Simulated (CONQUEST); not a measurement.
Pd under changes of volume

One of the cells (14.750 Å³/atom); the others are scaled copies at fixed shape and fractional positions:

```xyz
2
Lattice="2.7528 0.0000 0.0000 0.0000 2.7528 0.0000 0.0000 0.0000 3.8930" Properties=species:S:1:pos:R:3 pbc="T T T"
Pd    0.0000    0.0000    0.0000
Pd    1.3764    1.3764    1.9465
```

| Property | Result |
| --- | --- |
| Program | CONQUEST 1.3 |
| Functional | PBE |
| Potentials or basis | PseudoDojo NC PBE, DZ, grid of 32 × 32 × 40 points |
| k mesh | 10 × 10 × 7 |
| Occupations | fermi-dirac, width 0.05 eV |
| Spin | no spin polarisation |

| volume (Å³/atom) | energy over the lowest point (meV/atom) | pressure (GPa) |
| --- | --- | --- |
| 13.865 | ? | ? |
| 14.160 | 49.94 | 16.0 |
| 14.455 | 25.37 | 11.1 |
| 14.750 | 9.58 | 6.5 |
| 15.045 | 1.44 | 2.7 |
| 15.340 | 0.00 | -0.8 |
| 15.635 | 4.92 | -3.9 |

What does the run at 13.865 Å³/atom give?

Energy over the lowest point 84.45 meV/atom; pressure 22.1 GPa.

Worked out: A Birch-Murnaghan fit of order 3 (a polynomial in V^(-2/3)) to the other rows has its minimum at 15.25 Å³/atom with B0 = V·E''(V) = 178 GPa and B' = 4.9. It gives 84.11 meV/atom at 13.865 Å³/atom, against the run's 84.45, and -dE/dV = 21.4 GPa, against 22.1.

Energies are extrapolated to zero smearing.

Caveats: the atomic basis is small; the basis of atomic orbitals isn't converged, which shifts pressures, moduli and gaps; the run breaks the cell's symmetry a little (some runs).

Cost: 7 timed runs behind this (PBE equation of state) took 42 to 54 s of wall time each (median 44 s), on one thread of Intel Xeon 6975P-C (Granite Rapids). Launch command: `Conquest`. The hosts were shared with other jobs, which can slow a run.
